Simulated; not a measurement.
**AlAs: convergence with n extra bands**

AlAs:

```
As Al
1.0
     0.00000    2.83040    2.83040
     2.83040    0.00000    2.83040
     2.83040    2.83040    0.00000
As Al
1 1
Direct
  0.75000 0.75000 0.75000
  0.00000 0.00000 0.00000
```

```yaml
Program: an electronic-structure code
Task: convergence study
Functional: PBE0
Potentials_or_basis: NC
Cutoff: "1143 eV (not typed: the program's choice for these potentials)"
k_mesh: 4 × 4 × 4
Occupations: gaussian, width 0.05 eV
Spin: no spin polarisation
```

These are the settings of the first run; the series varies n extra bands, with any setting tied to it.

Hardware: 2 threads of Intel(R) Xeon(R) Processor @ 2.50GHz (Skylake/Cascade Lake) (shared host).

| n extra bands | energy less the tightest run, at zero smearing (meV/atom) | SCF cycles | CPU time (s) | peak memory (GiB) |
| --- | --- | --- | --- | --- |
| 1 | 0.00 | 17 | 210 | 1.4 |
| 2 | 0.00 | 15 | 200 | 1.4 |
| 4 | 0.00 | 15 | 210 | 1.4 |
| 8 | 0.00 | 15 | 200 | 1.4 |
| 16 | 0.00 | 15 | 190 | 1.4 |
| 32 | 0.00 | 13 | 220 | 1.5 |

Against the tightest run, the energy stays within 1 meV/atom from 1 on. The tightest run that finished is the yardstick and may itself not be fully converged.

Caveat, for the tightest run too: the k mesh is coarse (spacing up to 0.48 Å⁻¹), so the values aren't converged, least of all with exact exchange.
